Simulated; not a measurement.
InSb: a faulty run and its cure

The input below was meant for crystalline InSb, with PBE, plane waves and PAW.

```yaml
crystal:
  lattice:
    - [11.1879768017, 0.0, 0.0]
    - [0.0, 11.2212057591, 0.0]
    - [0.0, 0.0, 6.0896429739]
  atoms:
    - { symbol: In, position: [0.0, 0.0, 0.008805] }
    - { symbol: In, position: [0.5, 0.5, 0.991195] }
    - { symbol: Sb, position: [0.0, 0.5, 0.276997] }
    - { symbol: Sb, position: [0.5, 0.0, 0.723003] }
basis:
  ecutwfc: 420
kpoints:
  mp_grid: { grid: [2, 2, 4] }
hamiltonian:
  xc: pbe
scf:
  occupations: { method: gaussian, width: 0.1 }
  max_iter: 65
output:
  forces: true
  stress: true
  eigenvalues: true
```

Command:

```bash
dft run input.yaml --threads 1 --pin off --max-ram 2560MiB --backend cpu --events-out ev --progress --plain --runs-dir out
```

The program printed (HF is the Harris–Foulkes energy, dr2 the density residual in eV):

```text
Pseudopotential: In, paw, valence charge 13, recommended cutoff 420 eV (normal)
Pseudopotential: Sb, paw, valence charge 15, recommended cutoff 420 eV (normal)
Crystal: 4 atoms, lattice volume = 764.510 Å³
Basis set: ecut = 420 eV, 14969 PW (Γ), exchange–correlation on 150×160×90 points (8 copies of the dense FFT grid, shifted against one another)
Bands: 34, of which v1, the nominal top of the filled ones, is band 28 counted from 1 (27 counted from 0)
Symmetry: 8 space group operations
Space group: Pmmn (ITA 59), of the structure as read, at distance tolerance 9.1e-5 Å
k-points: 12 of 16
Initial density: superposition of atomic densities, corrected by the library's trained network
SCF iter   1: HF=-24156.517164 eV  Δρ=9.74e-3  dr2=6.71e0
SCF iter   2: HF=-24154.372963 eV  Δρ=1.02e-2  dr2=6.49e0
SCF iter   3: HF=-24154.628892 eV  Δρ=6.16e-3  dr2=2.65e0
SCF iter   4: HF=-24154.565812 eV  Δρ=5.82e-3  dr2=2.22e0
   ...
SCF iter  14: HF=-24154.182149 eV  Δρ=6.06e-6  dr2=1.96e-6
SCF iter  15: HF=-24154.182149 eV  Δρ=2.91e-6  dr2=1.47e-7
SCF iter  16: F=-24154.182149 eV  HF=-24154.182149 eV  Δρ=5.49e-7  dr2=9.39e-9
SCF 1 converged in 16 iterations: F = -24154.182149 eV  dr2 = 9.39e-9
SCF converged after 16 iterations
Free energy (F): -24154.182149 eV
E sigma→0 (E₀):  -24154.080394 eV
Entropy (-TS):   -0.203510 eV (-50.877 meV/atom)
Fermi energy:    -1.682941 eV
--- Forces (eV/Å), atoms counted from 1 ---
  atom   1  In     0.00000000     0.00000000    -0.00045983
  atom   2  In    -0.00000000     0.00000000     0.00045983
  atom   3  Sb    -0.00000000     0.00000000    -0.09071496
  atom   4  Sb     0.00000000     0.00000000     0.09071496
--- Stress (GPa, compression-positive) ---
       -0.708426      -0.000000      -0.000000
       -0.000000      -0.716018       0.000000
       -0.000000       0.000000      -0.427145
  P = ⅓ Tr σ = -0.6172 GPa (-6.172 kbar)
```

Question: What is the cause?
A. Lattice vectors in bohr read as angstrom
B. A smearing wider than the gap allows
C. A cutoff meant in rydberg typed as eV
D. A key that the program doesn't know
E. No spin polarisation on a magnet

Answer: A. Every length is 1.89 times too long, so the atoms are nearly free. The cure is the vectors in angstrom.

The change to the input (which also takes the mesh and iteration limit of the reference run):

```diff
 crystal:
   lattice:
-    - [11.1879768017, 0.0, 0.0]
-    - [0.0, 11.2212057591, 0.0]
-    - [0.0, 0.0, 6.0896429739]
+    - [5.92042, 0.0, 0.0]
+    - [0.0, 5.938004, 0.0]
+    - [0.0, 0.0, 3.222499]
 kpoints:
-  mp_grid: { grid: [2, 2, 4] }
+  mp_grid: { grid: [8, 8, 14] }
 scf:
-  max_iter: 65
```

Result of the mended run: a pressure of 0.04 GPa, a largest force of 0.060 eV/Å, no gap. The faulty run's energy lay 2.64 eV per atom higher.

Time of the mended run: 46 s on 1 thread of Intel(R) Xeon(R) Processor @ 2.70GHz, with other jobs on the host, peak memory 0.76 GiB.

This form isn't the usual stable structure of the compound.